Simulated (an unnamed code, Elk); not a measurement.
# Deep levels in TiPd

```
Ti Pd
1.0
     3.17580    0.00000    0.00000
     0.00000    3.17580    0.00000
     0.00000    0.00000    3.17580
Ti Pd
1 1
Direct
  0.50000 0.50000 0.50000
  0.00000 0.00000 0.00000
```

Atoms are numbered in the order listed.

The cell is the one relaxed in the Materials Project (mp-11546), not relaxed further here; entries there can be hypothetical.

Spin polarisation is left out, and whether a magnetic state lies lower isn't shown here.

Theory: DFT, PBE, all-electron APW+lo, Dirac cores, scalar-relativistic bands in Elk 11.2.3 with local patches.

Numerical set-up: a Γ-centred 10×10×10 k mesh, Fermi–Dirac smearing of 0.0272 eV, R·Kmax = 8 on the mean sphere radius, lmax = 10, no spin polarisation; the unnamed code's LAPW agrees with Elk's plain run of this crystal in finding no gap (where the two part, Elk's levels and gaps are left out).

Levels are Kohn–Sham eigenvalues in eV below the Fermi level. Cores are solved by the Dirac equation on point nuclei, without Breit or QED terms; the bands are scalar-relativistic. These are initial-state values: measured binding energies are usually larger (except deep s levels of the heaviest atoms), while splittings and shifts carry over better.

Ti1 (sphere radius 2.30 bohr, 20.05 e inside): 1s 4863.0, 2s 531.97, 2p1/2 443.13, 2p3/2 437.36
Pd2 (sphere radius 2.49 bohr, 44.93 e inside): 1s 24153.1, 2s 3525.8, 2p1/2 3270.4, 2p3/2 3111.0, 3s 635.78, 3p1/2 534.97, 3p3/2 507.18, 3d3/2 328.76, 3d5/2 323.22

Question: What are the spin–orbit splittings of the core shells of Pd2?

Answer: 2p 159.4 eV, 3p 27.8 eV, 3d 5.5 eV.

Wall-clock with 2 atoms in the input: unnamed code, 29 s on one thread (processor not recorded). Time covers all that its run computed. Some hosts were shared, and the unnamed code was a development build.
